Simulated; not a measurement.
## VO2F, one structure, two calculations

Cell: a Materials Project structure (computed, not necessarily an observed phase).

```cif
data_VO2F
_symmetry_space_group_name_H-M 'Pnma'
_symmetry_Int_Tables_number 62
_cell_length_a 12.8426
_cell_length_b 3.5680
_cell_length_c 4.2381
_cell_angle_alpha 90.000
_cell_angle_beta 90.000
_cell_angle_gamma 90.000
loop_
_atom_site_label
_atom_site_type_symbol
_atom_site_symmetry_multiplicity
_atom_site_Wyckoff_symbol
_atom_site_fract_x
_atom_site_fract_y
_atom_site_fract_z
V V 4 c 0.0909 0.2500 0.1090
O5 O 4 c 0.0611 0.7500 0.0035
O6 O 4 c 0.0917 0.2500 0.4847
F F 4 c 0.2217 0.2500 0.0024
```

One atom of each set is listed.

First run. The numbers come from a DFT calculation (PBE, plane waves and PAW, scalar-relativistic, 420 eV cutoff, Γ-centred 2×6×5 k-points, Fermi–Dirac smearing 0.02 eV).

```
site  V_zz (10²¹ V/m²)     η
   V             -1.39  0.34
  O5             -5.53  0.72
  O6              1.20  0.31
   F             -7.06  0.77
```

Second run. The same atoms and settings, except that the functional is r2SCAN and the cutoff is 500 eV.

(1) Given the first result, estimate the second.

## Answers

(1) 

```tsv
site	V_zz	η	change of V_zz
V	-1.15	0.52	+0.24
O5	-5.74	0.73	-0.21
O6	1.00	0.48	-0.20
F	-7.25	0.88	-0.19
```

The largest change of V_zz is on V, from -1.39 to -1.15. The whole tensor moves most on F, by 0.56 along its most changed direction. In per cent, |V_zz| changes by -17 on V, -16 to +4 on O, +3 on F (all sites that start above 0.5). Where |V_zz| stays above 0.1, η moves most on V, from 0.34 to 0.52.

For the first run: The largest force is 0.5 eV/Å, so the atoms aren't at the calculated equilibrium and relaxing them would move these values.
For the second run: At this cell the principal stresses reach 5 GPa in size with r2SCAN, which can matter for small gradients. The largest force is 1.1 eV/Å, so the atoms aren't at the calculated equilibrium and relaxing them would move these values.

Run times: of two timed runs behind this (inputs of 16 atoms), the shorter took 31 s of wall time and the longer 72 s, on one thread of Arm Neoverse V2. Launch command: `dft run input.yaml --threads 1 --pin off --max-ram 2560MiB --backend cpu --events-out ev --progress --plain --runs-dir out`. The hosts were shared, so the times are rough. The program was a development build.
